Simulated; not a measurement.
## KMgH3 under changes of volume

One of the cells (13.042 Å³/atom); the others are scaled copies at fixed shape and fractional positions:

```
K Mg H
1.0
     4.02500    0.00000    0.00000
     0.00000    4.02500    0.00000
     0.00000    0.00000    4.02500
K Mg H
1 1 3
Direct
  0.00000 0.00000 0.00000
  0.50000 0.50000 0.50000
  0.50000 0.50000 0.00000
  0.50000 0.00000 0.50000
  0.00000 0.50000 0.50000
```

```yaml
Program: an electronic-structure code
Functional: PBE
Potentials_or_basis: built-in PAW
Cutoff: "420 eV (not typed: the program's choice for these potentials)"
k_mesh: 7 × 7 × 7
Occupations: fermi-dirac, width 0.05 eV
Spin: no spin polarisation
```

```tsv
volume (Å³/atom)	energy over the lowest point (meV/atom)	pressure (GPa)	gap on the mesh (eV)
12.259	5.40	2.4	3.06
12.520	?	?	?
12.781	0.52	0.7	2.91
13.042	0.00	0.0	2.84
13.302	0.59	-0.7	2.77
13.563	2.22	-1.3	2.70
13.824	4.81	-1.8	2.63
```

Question: What does the run at 12.520 Å³/atom give?

Answer: Energy over the lowest point 2.28 meV/atom; pressure 1.5 GPa; gap on the mesh 2.99 eV.

Worked out: A Birch-Murnaghan fit of order 3 (a polynomial in V^(-2/3)) to the other rows has its minimum at 13.03 Å³/atom with B0 = V·E''(V) = 35 GPa and B' = 3.3. It gives 2.29 meV/atom at 12.520 Å³/atom, against the run's 2.28, and -dE/dV = 1.5 GPa, against 1.5. A straight line through the other rows of the gap, of slope -3.57 eV per unit of ln V, gives 2.98 eV, against the run's 2.99.

Energies are extrapolated to zero smearing.

Caveats: odd divisions of the mesh miss points on the zone boundary, where band edges often lie, so the gap on the mesh can be too wide.

A mesh can miss the band edges.

Cost: 7 timed runs behind this (PBE single point; inputs of 5 atoms) took 1.2 to 1.7 s of wall time each (median 1.3 s), on 2 threads of Arm Neoverse N1. Launch command: `dft run input.yaml --threads 2 --pin off --max-ram 5120MiB --backend cpu --events-out ev --progress --plain --runs-dir out`. The hosts were shared, so the times are rough. The program was a development build.
